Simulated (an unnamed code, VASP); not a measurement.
CdSe (Cadmoselite) in VASP and in the unnamed code

```
CELL_PARAMETERS angstrom
4.38255 0.00000 0.00000
-2.19128 3.79540 0.00000
0.00000 0.00000 7.15563
ATOMIC_POSITIONS crystal
Cd 0.33333 0.66667 0.00461
Cd 0.66667 0.33333 0.50461
Se 0.33333 0.66667 0.38039
Se 0.66667 0.33333 0.88039
```

Alike in both runs: functional PBE; k mesh 9 × 9 × 4; occupations gaussian, width 0.02 eV; no spin polarisation.

The unnamed code relaxed the structure, and its values are those at the end. VASP's run is a single point on that final structure, the one shown.

|  | VASP | unnamed code |
| --- | --- | --- |
| version | VASP 6.6.1 | unnamed code |
| potentials or method | VASP PAW PBE potentials, release 64 (Cd, Se) | scalar-relativistic, plane waves, PAW |
| plane-wave cutoff (eV) | 520 | 420 |
| valence electrons in the cell | 36 | 72 |

The unnamed code gave:

```
gap on the k mesh at the Fermi level (eV) : 0.54
least direct gap on the mesh (eV)         : 0.54
pressure (GPa)                            : 0.0
```

Q: What did VASP give for the same quantities?

A: gap on the k mesh at the Fermi level (eV): 0.54; least direct gap on the mesh (eV): 0.54; pressure (GPa): 0.2.

The functional is the same, so the differences come from potentials, cutoffs and numerics. The two sets of potentials don't hold the same shells in valence.

PBE gaps usually lie below the measured ones, often by a third to a half.

Run times:

|  | VASP | unnamed code |
| --- | --- | --- |
| wall time | not given | 51 s |
| run on | 1 core | 2 threads |
| processor | Intel Xeon 6975P-C (Granite Rapids) | Arm Neoverse V1 |
| launch command | `mpirun -np 1 vasp_std > vasp.out` | `dft run input.yaml --threads 2 --pin off --max-ram 5120MiB --backend cpu --events-out ev --progress --plain --runs-dir out` |

Each time is that of a single run on a shared host, so it is rough. The unnamed code's time covers its whole relaxation, of 5 steps. The unnamed code was a development build.
